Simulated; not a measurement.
# Sn2S3 (Ottemannite): further runs on the relaxed cell

Aim: for Sn2S3 (Ottemannite), see how the gap depends on the functional.

Program: an electronic-structure code. Level of theory: DFT PBE+D3(BJ), scalar-relativistic, plane waves, PAW. These are calculated values, not measurements.

## (1) The starting structure

Symmetry: Pnma, No. 62, orthorhombic system. Conventional cell: a = 8.787 Å, b = 3.785 Å, c = 13.815 Å, α = 90.00°, β = 90.00°, γ = 90.00°. Around Sn (site symmetry m) lie 6 S at 2.51 to 2.62 Å. Sn (site symmetry m) has 4 S at 2.67 to 3.06 Å as nearest neighbours. S (site symmetry m) is surrounded by 4 Sn at 2.59 to 3.06 Å. S (site symmetry m) is surrounded by 3 Sn at 2.58 to 2.80 Å. Around S (site symmetry m) lie 3 Sn at 2.51 to 2.67 Å.

Structure file:

```xyz
20
Lattice="8.7872 0.0000 0.0000 0.0000 3.7854 0.0000 0.0000 0.0000 13.8154" Properties=species:S:1:pos:R:3 pbc="T T T"
Sn    1.4777    0.9464    0.7179
Sn    2.9159    2.8391    7.6256
Sn    5.8713    0.9464    6.1899
Sn    7.3095    2.8391   13.0976
Sn    4.3534    2.8391    2.3485
Sn    0.0402    0.9464    9.2562
Sn    8.7470    2.8391    4.5592
Sn    4.4339    0.9464   11.4669
S     8.6314    2.8391    1.5063
S     4.5494    0.9464    8.4140
S     4.2378    2.8391    5.4014
S     0.1558    0.9464   12.3091
S     3.0198    2.8391   13.7064
S     1.3738    0.9464    6.7987
S     7.4134    2.8391    7.0167
S     5.7674    0.9464    0.1090
S     2.5719    0.9464    2.9764
S     1.8217    2.8391    9.8841
S     6.9655    0.9464    3.9313
S     6.2153    2.8391   10.8390
```

This cell was relaxed beforehand with the same method: volume 22.98 Å³/atom, gap on the mesh 0.50 eV.

## (2) Level of theory: r2SCAN

Contents of input.yaml:

```yaml
crystal:
  lattice:
    - [8.7872450017, 0.0, 0.0]
    - [0.0, 3.7854245931, 0.0]
    - [0.0, 0.0, 13.8154225186]
  atoms:
    - { symbol: Sn, position: [0.1681647474, 0.25, 0.0519603604] }
    - { symbol: Sn, position: [0.3318352526, 0.75, 0.5519603604] }
    - { symbol: Sn, position: [0.6681647474, 0.25, 0.4480396396] }
    - { symbol: Sn, position: [0.8318352526, 0.75, 0.9480396396] }
    - { symbol: Sn, position: [0.4954214009, 0.75, 0.1699895023] }
    - { symbol: Sn, position: [0.0045785991, 0.25, 0.6699895023] }
    - { symbol: Sn, position: [0.9954214009, 0.75, 0.3300104977] }
    - { symbol: Sn, position: [0.5045785991, 0.25, 0.8300104977] }
    - { symbol: S, position: [0.9822684208, 0.75, 0.1090314191] }
    - { symbol: S, position: [0.5177315792, 0.25, 0.6090314191] }
    - { symbol: S, position: [0.4822684208, 0.75, 0.3909685809] }
    - { symbol: S, position: [0.0177315792, 0.25, 0.8909685809] }
    - { symbol: S, position: [0.3436603236, 0.75, 0.9921111582] }
    - { symbol: S, position: [0.1563396764, 0.25, 0.4921111582] }
    - { symbol: S, position: [0.8436603236, 0.75, 0.5078888418] }
    - { symbol: S, position: [0.6563396764, 0.25, 0.0078888418] }
    - { symbol: S, position: [0.2926864502, 0.25, 0.2154392425] }
    - { symbol: S, position: [0.2073135498, 0.75, 0.7154392425] }
    - { symbol: S, position: [0.7926864502, 0.25, 0.2845607575] }
    - { symbol: S, position: [0.7073135498, 0.75, 0.7845607575] }
basis:
  ecutwfc: 500
kpoints:
  mp_grid: { grid: [4, 10, 4] }
  band_path:
    path:
      - [[0.0, 0.0, 0.0], [0.5, 0.0, 0.0], [0.5, 0.5, 0.0], [0.0, 0.5, 0.0], [0.0, 0.0, 0.0], [0.0, 0.0, 0.5], [0.5, 0.0, 0.5], [0.5, 0.5, 0.5], [0.0, 0.5, 0.5], [0.0, 0.0, 0.5]]
      - [[0.5, 0.0, 0.0], [0.5, 0.0, 0.5]]
      - [[0.0, 0.5, 0.0], [0.0, 0.5, 0.5]]
      - [[0.5, 0.5, 0.0], [0.5, 0.5, 0.5]]
    npoints: 10
hamiltonian:
  xc: r2scan
scf:
  occupations: { method: gaussian, width: 0.02 }
  n_extra_bands: 50
output:
  forces: true
  stress: true
  eigenvalues: true
  populations: true
  dos: { projected: true, de: 0.02, nscf_kmesh: { grid: [6, 15, 6] } }
  bader: false
  write_density: true
  write_potential: true
  elf: true
  volumetric_format: npy
```

Run with:

```bash
$ dft run input.yaml --threads 8 --pin off --max-ram 22528MiB --backend cpu --events-out ev --progress --plain --runs-dir out
```

Standard output:

```text
Warning: RAYON_NUM_THREADS=8 ignored (pool sized by the plan → 8); use --threads N
scf.n_extra_bands = 50 over 92 filled bands (N_el = 184.0): the run solves 142 bands
Engine: dft, x86_64-unknown-linux-gnu
Pseudopotentials: kind: paw
Pseudopotential: Sn, paw, valence charge 14, recommended cutoff 500 eV (meta_gga), Sn.paw
Pseudopotential: S, paw, valence charge 6, recommended cutoff 500 eV (meta_gga), S.paw
Functional definition: r2SCAN
  parameter k0 = 0.174
  parameter k1 = 0.065
  parameter a1 = 4.9479
  exchange = r2scan_x(k0 = k0, k1 = k1, a1 = a1)
  correlation = r2scan_c
Crystal: 20 atoms, lattice volume = 459.549 Å³
Basis set: ecut = 500 eV, 11631 PW (Γ), exchange–correlation on 288×120×432 points (64 copies of the dense FFT grid, shifted against one another)
Bands: 142, of which v1, the nominal top of the filled ones, is band 92 counted from 1 (91 counted from 0)
Symmetry: 8 space group operations
Space group: Pnma (ITA 62), of the structure as read, at distance tolerance 7.7e-5 Å
k-points: 54 of 160
Non-local potential: Sn, projectors of the file, l = 0: 2, l = 1: 2, l = 2: 2, l = 3: 2
Non-local potential: S, projectors of the file, l = 0: 2, l = 1: 2, l = 2: 2
PAW form: soft (Blöchl's): semilocal exchange-correlation on the pseudo side does not see the compensation charge
PAW frozen core: Sn, regenerated for the run's functional (the file was generated under x = pbe(κ = 0.804, μ = 0.2195149727645171), c = pbe(β = 0.06672455060314922))
PAW frozen core: S, regenerated for the run's functional (the file was generated under x = pbe(κ = 0.804, μ = 0.2195149727645171), c = pbe(β = 0.06672455060314922))
PAW one-centre angular grid: Sn, 590 points (default); XC on 249 of its mesh's 2787 points in the sphere
PAW one-centre angular grid: S, 302 points (default); XC on 160 Gauss nodes
Initial density: superposition of atomic densities (neutral atoms: chi_scale 0, normalization atom), corrected by the library's trained network
Initial wavefunctions: pseudopotential atomic-orbital guess
Functional: x = r2scan, c = r2scan; τ floored in thin density (d = 2e-4 eV/Å³)
SCF iter   1: F=—  HF=-59188.297381 eV  |F-HF|=—  |Δ(HF+E_count)|=         —  Δρ=6.43e-3  dr2=2.02e-1  dr2_τ=7.49e-2  ethr=1.77e-3  ⟨swp⟩=6.0  Hψ=33277  notcnv=0  defer=1496
preconditioner: auto → Resta (q_TF=auto, 2.342 Å⁻¹)  ε∞=2.5  [insulator: Δε(μ)=0.749 eV  Ē_g=19.180 eV  σ=0.020 eV  W_gap=1.00  n_scr=110 (ndim 8)  ℏωp=23.5 eV  f_vac=0.000  D(μ)=0.00/eV (n_scr^D=0)  ε∞_Penn≈2.5]
SCF iter   2: F=—  HF=-59188.445102 eV  |F-HF|=—  |Δ(HF+E_count)|=   1.48e-1  Δρ=3.43e-3  dr2=4.22e-2  dr2_τ=7.98e-4  ethr=1.10e-4  ⟨swp⟩=3.0  Hψ=13009  notcnv=0  defer=2463
SCF iter   3: F=—  HF=-59188.445232 eV  |F-HF|=—  |Δ(HF+E_count)|=   1.30e-4  Δρ=9.48e-4  dr2=3.09e-3  dr2_τ=1.78e-4  ethr=2.29e-5  ⟨swp⟩=2.2  Hψ=7333  notcnv=0  defer=2463
SCF iter   4: F=—  HF=-59188.445460 eV  |F-HF|=—  |Δ(HF+E_count)|=   2.27e-4  Δρ=1.83e-4  dr2=2.09e-4  dr2_τ=1.40e-5  ethr=1.68e-6  ⟨swp⟩=3.0  Hψ=10173  notcnv=0  defer=2463
SCF iter   5: F=—  HF=-59188.445497 eV  |F-HF|=—  |Δ(HF+E_count)|=   3.75e-5  Δρ=8.17e-5  dr2=6.56e-5  dr2_τ=2.90e-6  ethr=1.14e-7  ⟨swp⟩=2.0  Hψ=7254  notcnv=0  defer=2463
SCF iter   6: F=—  HF=-59188.445755 eV  |F-HF|=—  |Δ(HF+E_count)|=   2.57e-4  Δρ=2.62e-5  dr2=4.29e-6  dr2_τ=1.98e-7  ethr=3.56e-8  ⟨swp⟩=2.0  Hψ=6958  notcnv=0  defer=2463
SCF iter   7: F=—  HF=-59188.445756 eV  |F-HF|=—  |Δ(HF+E_count)|=   1.66e-6  Δρ=7.85e-6  dr2=3.44e-7  dr2_τ=1.11e-8  ethr=2.33e-9  ⟨swp⟩=2.0  Hψ=7500  notcnv=0  defer=2463
SCF iter   8: F=-59188.445757 eV  HF=-59188.445757 eV  |F-HF|=2.66e-9  |Δ(HF+E_count)|=   2.16e-7  Δρ=2.00e-6  dr2=3.39e-8  dr2_τ=1.55e-9  ethr=5.43e-11  ⟨swp⟩=19.3  Hψ=67087  notcnv=0
SCF 1 converged in 8 iterations: F = -59188.445757 eV  dr2 = 3.39e-8
NSCF: frozen V_eff on 124 k-points
NSCF: frozen V_eff on 128 k-points
SCF converged after 8 iterations
Free energy (F): -59188.445757 eV
Harris-Foulkes:  -59188.445757 eV  (|F-HF|=2.66e-9)
Internal energy: -59188.445757 eV  (E = F + TS)
E sigma→0 (E₀):  -59188.445757 eV
Fermi energy:    8.175554 eV
--- Per-component energies (eV) ---
  E_band       = -956.448517
  E_kinetic    = 2765.802714
  E_local      = -10021.115210  (includes V_loc(G=0)·N_el)
  E_nonlocal   = 83.932409
  E_hartree    = 5529.634025
  E_xc         = -4093.561062
  E_vxc        = -1960.234116  (∫ρ·V_xc dr)
  E_paw        = -40599.395798  (= ΣΔE_a)
  E_vpaw       = -2987.821158  (= ΣTr[D̂ρ^β])
  E_aug_tail   = 0.000009  (compensation charges beyond the density's cutoff)
  E_vtau       = 103.717654  (kinetic-family band-sum trace: ∫τ·v_τ [+ j·A + Jᵃ·Aᵃ] dr)
  E_ewald      = -12858.308201
  E_core_change = 4.565358  (= ΣΔE_core)
  E_smearing   = -0.000000  (= −TS)
  E_closure    = -0.000000  (closes the sum)
  Σ components = -59188.445757   (vs F -59188.445757, Δ=0.00e0)
--- Forces (eV/Å), atoms counted from 1 ---
  atom   1  Sn     0.04321319     0.00000000     0.01658408
  atom   2  Sn    -0.04321319     0.00000000     0.01658408
  atom   3  Sn     0.04321319     0.00000000    -0.01658408
  atom   4  Sn    -0.04321319     0.00000000    -0.01658408
  atom   5  Sn    -0.24563058     0.00000000     0.00538117
  atom   6  Sn     0.24563058    -0.00000000     0.00538117
  atom   7  Sn    -0.24563058    -0.00000000    -0.00538117
  atom   8  Sn     0.24563058     0.00000000    -0.00538117
  atom   9  S      0.09132407     0.00000000    -0.21735768
  atom  10  S     -0.09132407     0.00000000    -0.21735768
  atom  11  S      0.09132407     0.00000000     0.21735768
  atom  12  S     -0.09132407     0.00000000     0.21735768
  atom  13  S     -0.19151150    -0.00000000     0.20972065
  atom  14  S      0.19151150    -0.00000000     0.20972065
  atom  15  S     -0.19151150    -0.00000000    -0.20972065
  atom  16  S      0.19151150    -0.00000000    -0.20972065
  atom  17  S      0.11427442     0.00000000    -0.25958238
  atom  18  S     -0.11427442     0.00000000    -0.25958238
  atom  19  S      0.11427442     0.00000000     0.25958238
  atom  20  S     -0.11427442     0.00000000     0.25958238
  max |Σ_I F_I| component: 8.33e-17 eV/Å
--- Stress (GPa, compression-positive) ---
        0.701193       0.000000       0.000000
        0.000000       0.581164       0.000000
        0.000000       0.000000       0.720384
  P = ⅓ Tr σ = 0.6676 GPa (6.676 kbar)
--- Band table (eV; the first three rows and the last of 54) ---
  k-point 0: bands = ["-14.9640", "-14.9639", "-14.9283", "-14.9282", "-14.9075", "-14.9074", "-14.8959", "-14.8959", "-14.8775", "-14.8774", "-14.8685", "-14.8685", "-14.8498", "-14.8497", "-14.8297", "-14.8297", "-14.8279", "-14.8279", "-14.8149", "-14.8149", "-14.0308", "-14.0306", "-14.0298", "-14.0294", "-13.9910", "-13.9908", "-13.9903", "-13.9901", "-13.9561", "-13.9544", "-13.9538", "-13.9520", "-13.9446", "-13.9445", "-13.9436", "-13.9436", "-13.9324", "-13.9314", "-13.9314", "-13.9304", "-7.3158", "-7.1348", "-6.3996", "-6.1672", "-5.9919", "-5.7787", "-5.4933", "-5.4141", "-5.2242", "-5.1508", "-4.9551", "-4.7042", "0.2361", "0.2637", "0.4340", "0.6150", "0.7547", "1.3055", "1.3378", "2.5507", "2.8019", "3.0085", "3.4647", "3.4972", "3.9515", "3.9797", "4.1057", "4.1446", "4.6824", "4.9088", "4.9927", "5.1116", "5.2116", "5.5169", "5.5596", "5.5763", "5.7761", "5.8106", "5.8500", "5.9049", "5.9341", "5.9598", "6.0690", "6.1744", "6.1950", "6.2517", "6.3063", "6.3932", "6.5038", "7.0003", "7.7910", "7.8446", "8.7965", "8.9433", "9.0026", "9.2918", "10.5043", "10.6622", "10.7615", "10.9647", "11.3800", "11.3926", "11.7545", "11.7792", "11.8478", "11.8902", "11.8970", "11.9186", "12.0797", "12.1992", "12.4635", "12.7083", "12.8813", "12.9222", "13.0024", "13.2525", "13.3931", "13.8119", "14.2073", "14.2722", "14.3071", "14.8198", "15.0897", "15.2950", "15.3139", "15.9308", "16.0974", "16.1375", "16.2752", "16.3387", "16.5354", "16.9222", "17.0153", "17.0189", "17.0801", "17.1877", "17.2128", "17.2277", "17.4142", "17.4734", "17.7364", "17.7991"]
[... 3 lines left out ...]
--- Löwdin populations: 20 sites ---
  site symbol       q [e]
     0     Sn     13.1355
     1     Sn     13.1355
     2     Sn     13.1355
     3     Sn     13.1355
     4     Sn     13.5009
     5     Sn     13.5009
     6     Sn     13.5009
     7     Sn     13.5009
     8      S      6.3634
     9      S      6.3634
    10      S      6.3634
    11      S      6.3634
    12      S      6.3984
    13      S      6.3984
    14      S      6.3984
    15      S      6.3984
    16      S      6.3795
    17      S      6.3795
    18      S      6.3795
    19      S      6.3795
  spilling = 0.004833 (of n_electrons = 184.000000)
```

It took 3.6 min on 8 threads of Intel Xeon Platinum 8259CL at 2.50GHz (Skylake/Cascade Lake), shared host; peak memory 8.4 GiB.

Site by site:

```tsv
atom	Löwdin electrons
Sn1	13.14
Sn2	13.14
Sn3	13.14
Sn4	13.14
Sn5	13.50
Sn6	13.50
Sn7	13.50
Sn8	13.50
S9	6.36
S10	6.36
S11	6.36
S12	6.36
S13	6.40
S14	6.40
S15	6.40
S16	6.40
S17	6.38
S18	6.38
S19	6.38
S20	6.38
```

The Löwdin counts miss 0.89 of the 184 electrons, which the atomic orbitals do not span, so they are no charges.

bands.tsv at the labelled points (eV, zero at the valence-band top; the bands nearest the gap):

```
point  band 89  band 90  band 91  band 92  band 93  band 94  band 95  band 96
    Γ    -1.38    -0.89    -0.10    -0.04     0.91     1.06     1.12     1.41
    X    -1.00    -1.00    -0.65    -0.65     0.81     0.81     1.76     1.76
    S    -1.39    -1.39    -1.39    -1.39     1.27     1.27     1.27     1.27
    Y    -1.59    -1.59    -1.05    -1.05     1.05     1.05     1.28     1.28
    Γ    -1.38    -0.89    -0.10    -0.04     0.91     1.06     1.12     1.41
    Z    -1.24    -1.24    -0.06    -0.06     0.64     0.64     1.43     1.43
    U    -0.75    -0.75    -0.62    -0.62     0.66     0.66     1.60     1.60
    R    -1.43    -1.43    -1.43    -1.43     1.15     1.15     1.15     1.15
    T    -1.59    -1.59    -1.06    -1.06     0.62     0.62     1.75     1.75
    Z    -1.24    -1.24    -0.06    -0.06     0.64     0.64     1.43     1.43
    X    -1.00    -1.00    -0.65    -0.65     0.81     0.81     1.76     1.76
    U    -0.75    -0.75    -0.62    -0.62     0.66     0.66     1.60     1.60
    Y    -1.59    -1.59    -1.05    -1.05     1.05     1.05     1.28     1.28
    T    -1.59    -1.59    -1.06    -1.06     0.62     0.62     1.75     1.75
    S    -1.39    -1.39    -1.39    -1.39     1.27     1.27     1.27     1.27
    R    -1.43    -1.43    -1.43    -1.43     1.15     1.15     1.15     1.15
```

Highest filled and lowest empty level along the path:

```
distance (1/Å)  highest filled (eV)  lowest empty (eV)
          0.00                -0.04               0.91
          0.14                -0.04               0.84
          0.29                -0.40               0.80
          0.52                -0.55               1.08
          0.86                -0.81               1.15
          1.19                -1.39               1.27
          1.33                -1.27               1.20
          1.47                -1.07               1.07
          1.71                -1.01               1.03
          2.04                -0.60               1.18
          2.37                -0.04               0.91
          2.47                -0.05               0.77
          2.56                -0.05               0.64
          2.67                -0.09               0.64
          2.82                -0.33               0.65
          2.96                -0.62               0.66
          3.29                -0.66               1.41
          3.62                -1.25               1.15
          3.86                -1.33               0.96
          4.00                -1.13               0.67
          4.15                -1.06               0.62
          4.48                -1.02               0.90
          4.81                -0.20               0.90
          5.00                -0.65               0.81
          5.09                -0.63               0.73
          5.18                -0.62               0.66
          5.25                -1.05               0.96
          5.34                -1.04               0.71
          5.43                -1.06               0.62
          5.50                -1.40               1.25
          5.59                -1.42               1.18
```

Counts of states by energy window (eV from the valence-band top), total and by projection:

| from | to | total | Sn 5s | Sn 5p | S 3p |
| --- | --- | --- | --- | --- | --- |
| -8 | -7 | 5.60 | 2.83 | 0.12 | 2.14 |
| -7 | -6 | 6.11 | 2.83 | 0.26 | 2.25 |
| -6 | -5 | 7.19 | 0.56 | 1.81 | 4.33 |
| -5 | -4 | 9.63 | 0.24 | 2.37 | 6.60 |
| -4 | -3 | 12.47 | 0.22 | 2.65 | 9.15 |
| -3 | -2 | 15.65 | 0.36 | 1.89 | 12.94 |
| -2 | -1 | 16.08 | 1.00 | 1.08 | 13.61 |
| -1 | 0 | 3.95 | 0.93 | 0.50 | 2.41 |
| 0 | 1 | 1.62 | 0.54 | 0.16 | 0.78 |
| 1 | 2 | 6.50 | 2.15 | 0.66 | 3.21 |
| 2 | 3 | 4.96 | 0.16 | 3.17 | 0.83 |
| 3 | 4 | 11.65 | 0.30 | 7.33 | 2.15 |
| 4 | 5 | 10.87 | 0.16 | 6.51 | 2.17 |
| 5 | 6 | 14.79 | 0.08 | 7.11 | 3.12 |

Below -8 eV lie 107 or so more states.

Density in a lattice plane of the grid's cell (edges 8.79 and 13.82 Å, at 0.250 of the third edge), which holds Sn and S.

Ten even steps from ' ' (0.02 e/Å³) to '@' (13.20 e/Å³):
```
                                
                                
              ::%%::            
              ..++..            
                                
++..                          ..
%%::                          ::
                                
                                
                      ..        
                    **@@..      
                    ....        
                                
                                
                                
                                
                                
    ....                        
    **@@..                      
      ..                        
```
Columns run along the first of these edges and rows up along the second, over one cell in 16 and 20 even steps from the bottom left corner. Atoms in the plane (fractional): Sn at (0.17, 0.05), Sn at (0.67, 0.45), Sn at (0.00, 0.67), Sn at (0.50, 0.83), S at (0.52, 0.61), S at (0.02, 0.89), S at (0.16, 0.49), S at (0.66, 0.01), S at (0.29, 0.22), S at (0.79, 0.28).

ELF in the same plane.

Ten even steps from ' ' (0.00) to '@' (0.89):
```
%%@@##::..      ::%%@@%%##..::##
  ++@@==    ====--::----    **%%
%%@@@@--  ==**::  ..::      ==%%
****::    --**--  ::::..      --
--::..      --==--::..      --==
  ::::..      --****::    --**--
  ..::      ==%%%%@@@@--  ==**::
--::----    **%%  ++@@==    ====
::%%@@%%##..::##%%@@##::..      
++@@::..@@==  ..----::::::..    
==@@@@@@@@--    ..::    ::::    
  --##%%==      ..::::..::--..  
                    ::**@@%%##--
..    ++@@%%++      ==@@++..@@**
    --@@@@##@@++    --@@@@##@@++
    ==@@++..@@**..    ++@@%%++  
    ::**@@%%##--                
..::::..::--..    --##%%==      
..::    ::::    ==@@@@@@@@--    
----::::::..    ++@@::..@@==  ..
```
Columns run along the first of these edges and rows up along the second, over one cell in 16 and 20 even steps from the bottom left corner. Atoms in the plane (fractional): Sn at (0.17, 0.05), Sn at (0.67, 0.45), Sn at (0.00, 0.67), Sn at (0.50, 0.83), S at (0.52, 0.61), S at (0.02, 0.89), S at (0.16, 0.49), S at (0.66, 0.01), S at (0.29, 0.22), S at (0.79, 0.28).

Both are smooth fields of the valence electrons: close to the nuclei they are not physical.

The highest ELF values outside the cores: 0.92 beside S, off the lines to its neighbours, 0.8 Å from S; 0.90 on the S–Sn line, 0.9 Å from S; 0.88 in the shell around S, 0.8 Å from S.

[end of part 1 of 2]
